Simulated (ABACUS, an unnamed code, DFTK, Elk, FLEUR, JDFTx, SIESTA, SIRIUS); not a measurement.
## One calculation of LiF, 9 ways

```
F Li
1.0
     0.00000    2.01400    2.01400
     2.01400    0.00000    2.01400
     2.01400    2.01400    0.00000
F Li
1 1
Direct
  0.50000 0.50000 0.50000
  0.00000 0.00000 0.00000
```

Alike in all runs: task equation of state; functional PBEsol; k mesh 11 × 11 × 11; occupations fermi-dirac, width 0.05 eV; no spin polarisation; no spin-orbit coupling.

| program and potentials | plane-wave cutoff (eV) | notes | equilibrium volume (Å³/atom) | bulk modulus (GPa) |
| --- | --- | --- | --- | --- |
| ABACUS, PseudoDojo NC SR 0.4.1 PBEsol standard, plane waves | 1143 | - | 8.01 | 72.9 |
| SIRIUS, PseudoDojo 0.4.1 PBEsol standard (scalar relativistic) | 1152 | - | 8.01 | 72.9 |
| Elk, all-electron APW+lo, large basis | - | - | 8.03 | 72.5 |
| DFTK, PseudoDojo SR PBEsol 0.4.1 standard (PBEsol) | 1143 | - | 8.01 | 73.0 |
| FLEUR, all-electron, FLAPW | - | - | 8.02 | 75.1 |
| SIESTA, files PseudoDojo sr-pbesol-0.4.1-standard, DZP (energy shift 0.003 Ry; two zetas on semicore shells) | - | atomic basis | 8.07 | 72.4 |
| SIRIUS, all-electron FP-LAPW, apw+lo standard | - | - | 8.01 | 72.4 |
| JDFTx, PseudoDojo-SR-PBEsol-0.4.1-standard with smoothed tails | 1143 | - | 8.01 | 73.0 |
| unnamed code, all-electron LAPW, scalar-relativistic | - | - | 8.03 | 72.4 |

The equilibrium volume spans 8.01 (SIRIUS, all-electron FP-LAPW, apw+lo standard) to 8.07 Å³/atom (SIESTA, files PseudoDojo sr-pbesol-0.4.1-standard, DZP (energy shift 0.003 Ry; two zetas on semicore shells)), with all-electron results at 8.01 to 8.03. The bulk modulus spans 72.4 (SIRIUS, all-electron FP-LAPW, apw+lo standard) to 75.1 GPa (FLEUR, all-electron, FLAPW), with all-electron results at 72.4 to 75.1. Rows in atomic bases carry the error of their basis and grid, which can be large.

Differences between rows come from potentials, basis sets and numerical settings, since the functional is the same but for its coding. Runs on potential files found faulty are left out.

Wall-clock times with 2 atoms in the input, where recorded: PBEsol equation of state in the unnamed code, 32 s on one thread. Each time covers all that its run computed. The hosts were shared, so the times are rough. The unnamed code was a development build.
